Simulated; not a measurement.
SnPS₃: ¹¹⁹Sn Mössbauer parameters

Cell: a computed structure from the Materials Project (it need not be an observed phase), atoms as given.

Space group P2_1/c (No. 14); a = 6.6306, b = 7.7314, c = 11.4074 Å, β = 124.06°.

```
site  Wyckoff  site symmetry       x       y       z
  Sn       4e              1  0.2615  0.6418  0.2234
   P       4e              1  0.6277  0.6041  0.0712
  S9       4e              1  0.8627  0.4970  0.2644
 S13       4e              1  0.7943  0.6843  0.9740
 S17       4e              1  0.4115  0.7965  0.0636
```

One atom of each set is listed.

Level of theory: DFT, r2SCAN, plane waves and PAW, scalar-relativistic, 500 eV cutoff, Γ-centred 6×4×4 k-points, Fermi–Dirac smearing 0.05 eV.

Isomer shifts (against SnO₂) follow from the electron density at the nucleus, δ = α(ρ − ρ₀), with α = 0.093 mm s⁻¹ a₀³ and ρ₀ = 183072.84 a₀⁻³ from a line fitted to 8 measured compounds at this level of theory (rms miss 0.14 mm/s). ΔE_Q = ½eQV_zz(1 + η²/3)^½ with Q = -0.132 b for the 23.9 keV state.

Problem. Give the isomer shift and quadrupole splitting of each Sn site.

Solution. 

```tsv
site	atoms	first shell	ρ − ρ₀ (a₀⁻³)	δ (mm/s)	ΔE_Q (mm/s)	η
Sn	4	8 S at 2.79–3.46 Å; also 1 S at 3.91 Å	42.3	3.93	0.66	0.62
```

The shift of Sn is typical of Sn(II).

Without spin–orbit coupling (the program notes it for Sn) the gradients can shift by some per cent, and by up to a factor of two, as the program warns. With these PAW files V_zz is typically within 2 to 3 % of all-electron values, but misses above 10 % occur on Sn. Shifts outside the range of the fitted compounds (-0.5 to 3.2 mm/s for Sn) are extrapolations.

Timing: the run behind this (20 atoms in its input) needed 5 min (wall time) on one thread of Arm Neoverse V2, with a peak memory of 2.6 GiB. Command: `dft run input.yaml --threads 1 --pin off --max-ram 3072MiB --backend cpu --events-out ev --progress --plain --runs-dir out`. The host was shared, so the time is rough. The program was a development build.
